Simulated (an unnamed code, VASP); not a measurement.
NiO2: VASP beside the unnamed code

```
CELL_PARAMETERS angstrom
2.43770 -1.40705 0.00000
2.43770 1.40705 0.00000
-1.60732 0.00000 4.52531
ATOMIC_POSITIONS crystal
Ni 0.00000 0.00000 0.00000
O 0.73800 0.73800 0.23100
O 0.26200 0.26200 0.76900
```

Alike in both runs: task single point; functional PBEsol; k mesh 8 × 8 × 4; occupations gaussian, width 0.05 eV; collinear spin; Hubbard terms Ni d U = 4.0 eV.

|  | VASP | unnamed code |
| --- | --- | --- |
| version | VASP 6.6.1 | unnamed code |
| potentials or method | VASP PAW PBE potentials, release 64 (Ni, O) | scalar-relativistic, plane waves, PAW |
| plane-wave cutoff (eV) | 520 | 420 |
| valence electrons in the cell | 22 | 30 |

|  | VASP | unnamed code | unnamed code less VASP |
| --- | --- | --- | --- |
| gap on the k mesh at the Fermi level (eV) | 0.96 | 1.05 | +0.085 |
| least direct gap on the mesh (eV) | 1.23 | 1.28 | +0.053 |
| pressure (GPa) | -20.9 | -16.8 | +4.09 |
| largest component of the traceless stress (GPa) | 2.31 | 2.59 | +0.274 |
| rms of the force components (eV/Å) | 1.060 | 0.939 | -0.1217 |
| net moment per atom (μB) | 0.00 | 0.00 | 0.000 |

The programs project onto different local orbitals, so the same U acts differently. Atom by atom the forces differ by 0.124 eV/Å (rms over components). The two sets of potentials don't hold the same shells in valence. The unnamed code warned: «seeded_moment_not_kept».

Caveats: the PAW data sets were made with another functional, which shifts forces and pressure a little (VASP). A k mesh can miss the band edges. The state reached can hang on the start; a lower one may exist.

How long it took:

|  | VASP | unnamed code |
| --- | --- | --- |
| wall time | not given | 14 s |
| run on | 1 core | 2 threads |
| processor | AMD EPYC 7R43 (Zen 3) | Arm Neoverse V2 |
| launch command | `mpirun -np 1 vasp_std > vasp.out` | `dft run input.yaml --threads 2 --pin off --max-ram 3072MiB --backend cpu --events-out ev --progress --plain --runs-dir out` |

Each time is that of a single run on a shared host, so it is rough. A time includes anything else that the run computed. The unnamed code was a development build.
